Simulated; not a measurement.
Quadrupolar parameters in K₃ScV₂O₈

The cell is a Materials Project structure (computed, not necessarily an observed phase), taken as it stands.

```
K Sc V O
1.0
     5.83392    0.00000    0.00000
    -2.91696    5.05232    0.00000
     0.00000    0.00000    7.48686
K Sc V O
3 1 2 8
Direct
  0.33333 0.66667 0.67646
  0.66667 0.33333 0.32354
  0.00000 0.00000 0.00000
  0.00000 0.00000 0.50000
  0.33333 0.66667 0.24619
  0.66667 0.33333 0.75380
  0.33333 0.66667 0.02169
  0.66667 0.33333 0.97831
  0.16955 0.83045 0.33021
  0.83045 0.16955 0.66979
  0.16955 0.33910 0.33021
  0.83045 0.66090 0.66979
  0.66090 0.83045 0.33021
  0.33910 0.16955 0.66979
```

Atom numbers follow the list; atoms alike are taken as one site, whose name carries the number of the first.

Method: Kohn–Sham DFT, PBE, plane waves and PAW, scalar-relativistic, 420 eV cutoff, Γ-centred 5×5×3 k-points, Fermi–Dirac smearing 0.02 eV.

C_Q = eQV_zz/h, which is 24.18 MHz for Q = 1 b and V_zz = 10²¹ V/m²; η = (V_xx − V_yy)/V_zz. Directions are in the Cartesian axes of the cell vectors above, for the atom listed; none is given where the gradient is under 0.02 or η is above 0.95.

```json
{"site": "K1", "first atom": "1", "first shell": "10 O at 2.58–3.08 Å", "V_zz (10²¹ V/m²)": "-0.25", "η": "0.00", "direction of V_zz (x, y, z)": "0.00 0.00 1.00"}
{"site": "K3", "first atom": "3", "first shell": "12 O at 3.01–3.37 Å", "V_zz (10²¹ V/m²)": "-1.56", "η": "0.00", "direction of V_zz (x, y, z)": "0.00 0.00 1.00"}
{"site": "Sc", "first atom": "4", "first shell": "6 O at 2.13 Å", "V_zz (10²¹ V/m²)": "-0.77", "η": "0.00", "direction of V_zz (x, y, z)": "0.00 0.00 1.00"}
{"site": "V", "first atom": "5", "first shell": "4 O at 1.68–1.77 Å", "V_zz (10²¹ V/m²)": "-3.20", "η": "0.00", "direction of V_zz (x, y, z)": "0.00 0.00 1.00"}
{"site": "O7", "first atom": "7", "first shell": "1 V at 1.68 Å; also 1 K at 2.58 Å", "V_zz (10²¹ V/m²)": "0.48", "η": "0.00", "direction of V_zz (x, y, z)": "0.00 0.00 1.00"}
{"site": "O9", "first atom": "9", "first shell": "1 V at 1.77 Å, 1 Sc at 2.13 Å, angle 164°; also 4 K at 2.92–3.08 Å", "V_zz (10²¹ V/m²)": "2.60", "η": "0.83", "direction of V_zz (x, y, z)": "0.75 -0.44 -0.49"}
```

An axis of threefold or higher order runs through K1, K3, Sc, V and O7, so V_zz lies along it and η is zero.

The largest force is 1.1 eV/Å, so the atoms aren't at the calculated equilibrium and relaxing them would move these values.

The run took 23 s of wall time (23 s of CPU time) and 0.62 GiB at its peak, on 1 thread of Arm Neoverse V1 (aarch64; 8 cores open to the job, memory cap 2.5 GiB, no GPU), a shared host with a load of 0.8 a core.
